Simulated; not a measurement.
Where the states of LaMn2Si2 lie

```yaml
crystal:
  lattice:
    - [-2.05700, 2.05700, 5.30550]
    - [2.05700, -2.05700, 5.30550]
    - [2.05700, 2.05700, -5.30550]
  atoms:
    - { symbol: La, position: [0.00000, 0.00000, 0.00000] }
    - { symbol: Mn, position: [0.75000, 0.25000, 0.50000] }
    - { symbol: Mn, position: [0.25000, 0.75000, 0.50000] }
    - { symbol: Si, position: [0.38100, 0.38100, 0.00000] }
    - { symbol: Si, position: [0.61900, 0.61900, 0.00000] }
```

The cell comes from COD entry 1538704, which wasn't checked; take it as a given geometry.

Runs of this kind can end on a higher state of the open shell or of the magnetic order, so this needn't be the ground state of the method.

Spin–orbit coupling is left out, though it moves levels of the heavy atoms by tenths of an eV or more.

Computed with DFT, PBE, all-electron LAPW, scalar-relativistic.

Settings: a Γ-centred 8×8×10 k mesh, Fermi–Dirac smearing of 0.08 eV, basis error target 0.5 meV/atom, spin-polarised from start moments Mn2 4, Mn3 4 μB, ending with a cell moment of 4.15 μB; this mesh doesn't keep the crystal's whole symmetry, which leaves small spurious terms.

**Question.** Which of the resolved shells contributes most within 0.3 eV of the Fermi level?

**Answer.** Mn 3d, with 64 % of all states there; La 5d follows with 16 %.

**Question.** Where is the centre of the filled Mn 3d states between -14 eV and the top of the filled states?

**Answer.** -1.75 eV from the Fermi level.

**Question.** Tabulate the density of states.

**Answer.** States per eV and cell, averaged over 0.4 eV, from -5.0 to 2.8 eV, with energies (bin centres) from the Fermi level; empty bins are left out. The partial columns, the largest 5 alone, are projections on Löwdin-orthogonalised atomic shells (those that the program's projection atoms carry: the occupied ones and, for some elements, an empty d or f shell; other empty shells have no column), summed over atoms of an element and both spins. Weights on diffuse s and p shells depend on that basis and aren't pure angular character.
```tsv
E (eV)	spin-up	spin-down	Mn 3d	La 4f	Si 3p	La 5d	Mn 4s
-4.9	0.07	0.02	0.01	0.00	0.05	0.01	0.01
-4.5	0.66	0.23	0.12	0.01	0.47	0.10	0.11
-4.1	1.67	0.97	0.48	0.01	1.30	0.23	0.34
-3.7	1.35	1.21	0.55	0.01	1.23	0.22	0.32
-3.3	1.33	1.30	0.82	0.02	1.18	0.21	0.18
-2.9	2.97	0.84	1.70	0.02	1.48	0.32	0.12
-2.5	3.49	2.08	2.52	0.03	2.12	0.51	0.11
-2.1	4.17	2.33	3.64	0.05	1.78	0.60	0.10
-1.7	4.97	2.28	4.66	0.05	1.63	0.57	0.06
-1.3	5.04	2.30	5.43	0.06	1.00	0.49	0.03
-0.9	2.97	2.35	3.67	0.05	0.74	0.50	0.04
-0.5	1.77	2.55	2.76	0.06	0.57	0.60	0.04
-0.1	1.34	3.40	3.10	0.10	0.42	0.73	0.03
0.3	1.58	1.10	1.64	0.08	0.32	0.47	0.02
0.7	2.29	3.26	3.90	0.18	0.49	0.67	0.07
1.1	0.83	4.78	4.19	0.24	0.30	0.59	0.05
1.5	1.01	2.61	1.97	0.42	0.31	0.66	0.04
1.9	1.88	2.92	2.08	1.14	0.52	0.67	0.06
2.3	2.11	3.31	1.10	2.88	0.37	0.65	0.07
2.7	8.03	9.48	0.82	15.39	0.26	0.53	0.10
```

Cost: the run behind this (5 atoms in its input) took 7.7 min (wall time) on 2 threads (processor not recorded). The program was a development build.
